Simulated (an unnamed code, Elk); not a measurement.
P: near-edge spectrum at the P L2,3 edge

```
P
1.0
     4.27290    0.00000    0.00000
     0.00000    4.27290    0.00000
     0.00000    0.00000    4.37800
P
1
Cartesian
  0.0000 0.0000 0.0000
```

The cell comes from COD entry 1534547, which wasn't checked; take it as a given geometry.

Method: DFT, PBE, all-electron APW+lo, Dirac cores, scalar-relativistic bands with second-variational spin-orbit coupling (Elk 11.2.3 with local patches).

Settings: a Γ-centred 7×7×7 k mesh, Fermi–Dirac smearing of 0.272 eV, R·Kmax = 8 on the mean sphere radius, lmax = 10, no spin polarisation; Elk's stock basis has no local orbital for empty d or f shells, so empty levels can lie too high; the unnamed code's LAPW agrees with Elk's plain run of this crystal in finding no gap (where the two part, Elk's levels and gaps are left out); second-variational spin–orbit splittings of p shells run somewhat low.

The P 2p shell is put among the bands by a local orbital, and Im ε is summed over dipole transitions between independent particles: no core hole and no many-body shifts, Lorentzian width 0.27 eV, then smoothed by a Gaussian of σ = 0.45 eV. The mean is that of the xx, yy and zz components. Energies count from the threshold (the core level to the lowest empty state), 119 eV on the Kohn–Sham scale; measured edges lie higher. Transitions from the deeper spin–orbit partner start 0.9 eV higher, and overlap the range shown. Heights depend on the basis, and the smearing of the occupations adds weight just under the threshold. Peak positions grow less certain, by 1 to 2 eV, past some 12 eV over an onset, and fine ripples come from the finite k mesh.

Problem. Where do the distinct peaks (prominence of 5 units or more within the range shown) of the orientation-averaged spectrum lie (height, with the largest as 100)?

Solution. 10.4 eV (100).

Problem. Tabulate the spectrum, scaled to 100 at the maximum of the mean.

Solution. 
```
E − threshold (eV)  mean
              -1.4     1
              -0.7     1
               0.0     2
               0.7     2
               1.4     2
               2.1     2
               2.8     2
               3.5     2
               4.2     3
               4.9     7
               5.6    14
               6.3    26
               7.0    38
               7.7    57
               8.4    70
               9.1    76
               9.8    91
              10.5   100
              11.2    89
              11.9    73
              12.6    67
              13.3    79
              14.0    86
              14.7    83
```

Wall time: unnamed code, 4.7 s, on one thread (processor not recorded). The unnamed code was a development build.
